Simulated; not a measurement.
**An input for Ni**

System: Ni, a measured crystal structure (space group Fm-3m); the cell holds 1 atom. Source: COD entry 9013005; the sample's temperature and pressure aren't taken into account, and it need not be the stable phase.

Method: development build ahead of 0.2.0, DFT, PBE, PAW, plane waves, scalar-relativistic.

```yaml
crystal:
  lattice:
    - [0.0, 1.7758, 1.7758]
    - [1.7758, 0.0, 1.7758]
    - [1.7758, 1.7758, 0.0]
  atoms:
    - { symbol: Ni, position: [0.0, 0.0, 0.0], spin: 2.0 }
magnetization:
  spin_polarized: true
hamiltonian:
  xc: pbe
  pseudopotentials: { kind: paw }
basis:
  ecutwfc: 420
kpoints:
  mp_grid: { grid: [13, 13, 13] }
scf:
  occupations: { method: fermi_dirac, width: 0.1 }
  lower_state_search: "off"
  algorithm: density_mixing
  max_iter: 60
  mixing: { algorithm: broyden, ndim: 8, beta: 1.2 }
output:
  forces: true
  stress: true
```

A small moment in a metal is sensitive to the mesh and the smearing. With one magnetic atom in the cell its copies can only be parallel; orders in a larger cell may lie lower. Only one magnetic start was run, with no search, so the state need not be the lowest.

Command:
```sh
dft run input.yaml --threads 2 --pin off --max-ram 5120MiB --backend cpu --events-out ev --progress --plain --runs-dir out
```

Machine: 2 threads of Arm Neoverse V1, on a shared host.

Question: Does the program run this input?

Answer: No, it refuses it: invalid value for `scf.mixing.beta`: must be finite and in (0, 1]; got 1.2

Question: What has to change?

Answer: The setting at fault is “Broyden, β 1.2, history 8”: with the default settings (MSR1 mixing, preconditioner none) the same cell converges in 10 iterations, spin-polarised, site moments Ni1 0.67 μB, total 0.63 μB per cell, no gap on the k-mesh. Changes that cure it: β lowered to 0.3 (13 iterations).
